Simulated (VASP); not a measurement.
Crystal: CdHgTe2.

```
Cd Hg Te
1.0
     2.32363    1.34155    7.58335
    -2.32363    1.34155    7.58335
     0.00000   -2.68310    7.58335
Cd Hg Te
1 1 2
Cartesian
  0.0000 0.0000 22.7461
  0.0000 0.0000 11.3752
  0.0000 0.0000 2.8396
  0.0000 0.0000 14.2266
```

The cell comes from a database or a generator and needn't be the stable form of this composition.

Base run:

* Program: VASP 6.6.1
* Functional: PBE
* Potentials or basis: VASP PAW PBE potentials, release 64 (Cd, Hg, Te)
* Cutoff: 520 eV
* k mesh: 6 × 6 × 6
* Occupations: gaussian, width 0.1 eV
* Spin: no spin polarisation

Its results: band gap on the k mesh none (metal or under the smearing width); pressure 1.2 GPa; largest force 0.019 eV/Å.

Problem. The run is repeated on the same cell with these changes: k mesh from 6 × 6 × 6 to 3 × 3 × 3; further incar settings from ALGO = Normal; EDIFF = 1e-07; NBANDS = 26 to ALGO = Normal; EDIFF = 1e-06; NBANDS = 26. What comes out?

Solution. Band gap on the k mesh none (metal or under the smearing width); pressure 1.8 GPa; largest force 0.121 eV/Å.

Caveats: some runs use coarse meshes.

Of two timed runs behind this (PBE single point; inputs of 4 atoms), the shorter took 59 s of wall time and the longer 4.3 min, on one MPI rank of Intel Xeon Platinum 8488C (Sapphire Rapids). Launch command: `mpirun -np 1 vasp_std > vasp.out`. The hosts were shared, so the times are rough.
